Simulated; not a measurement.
## Y₂Ge₂O₇ — coordination and ¹⁷O quadrupole coupling

Cell: a computed structure from the Materials Project (it need not be an observed phase), taken as it stands.

Space group Fd-3m:1 (No. 227); a = 9.9202 Å.

```
site  Wyckoff  site symmetry       x       y       z
   Y      16d           .-3m  0.3750  0.1250  0.8750
  Ge      16c           .-3m  0.6250  0.6250  0.1250
  O9      48f           2.mm  0.7016  0.5000  0.0000
 O13       8b           -43m  0.0000  0.0000  0.5000
```

One atom of each set is listed; the run and its k-mesh use a cell of 22 atoms with edges of 7.01, 7.01, 7.01 Å.

Level of theory: DFT, r2SCAN, plane waves and PAW, scalar-relativistic, 500 eV cutoff, Γ-centred 4×4×4 k-points, Fermi–Dirac smearing 0.02 eV.

Q(¹⁷O) = -25.58 mb.

(1) Rank these O sites by |C_Q|, smallest first.
A. O13: 4 Y at 2.15 Å
B. O9: 2 Ge at 1.91 Å, angle 133°; also 2 Y at 2.46 Å

## Answers

(1) A (0 MHz, η = –), B (4.41 MHz, η = 0.90).

O13 sits on a cubic site, where every gradient vanishes.

Cost: the run behind this (22 atoms in its input) took 99 s (wall time) on one thread of Arm Neoverse N1. The command was `dft run input.yaml --threads 1 --pin off --max-ram 2560MiB --backend cpu --events-out ev --progress --plain --runs-dir out`. The host was shared, so the time is rough. The program was a development build.
